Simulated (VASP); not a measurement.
A run of VASP 6.6.1:

Contents of INCAR:

```
SYSTEM = SnS2
  PREC = Accurate
  ENCUT = 520
  EDIFF = 1E-6
  ISMEAR = 0
  SIGMA = 0.05
  LREAL = .FALSE.
  LASPH = .TRUE.
  NELM = 80
  ALGO = Normal
  ISIF = 2
  LWAVE = .FALSE.
  LCHARG = .FALSE.
  GGA = PE
  IVDW = 3
  NBANDS = 35
```

KPOINTS

```
regular mesh
0
G
  8 8 3
  0 0 0
```

POSCAR

```
SnS2
3.6758
    1.000012753822      0.000000000000      0.000000000000
   -0.500006376898      0.866036448909      0.000000000000
    0.000000000000      0.000000000000      3.356806306110
Sn S
2 4
Direct
    0.6633290000      0.3331920000      0.1245570000
    0.3309820000      0.6690050000      0.6252870000
    0.0044740000      0.0060470000      0.5063620000
    0.0003750000     -0.0024640000      0.0072570000
    0.3370300000      0.6702270000      0.2435210000
    0.6612160000      0.3291920000      0.7436460000
```

Potentials or basis: VASP PAW PBE potentials, release 64 (Sn_d, S).

Run with:

```bash
$ cat potpaw_PBE.64/Sn_d/POTCAR potpaw_PBE.64/S/POTCAR > POTCAR
$ mpirun -np 1 vasp_std > vasp.out
```

Hardware: 1 thread of Intel(R) Xeon(R) Platinum 8375C CPU @ 2.90GHz (Ice Lake), with other jobs on the host.

Q: How long does it take, and how much memory?

A: It took 5 min on 1 thread of Intel(R) Xeon(R) Platinum 8375C CPU @ 2.90GHz (Ice Lake), on a shared host, peak memory 0.52 GiB. Counts: scf iterations 14, k points 98.
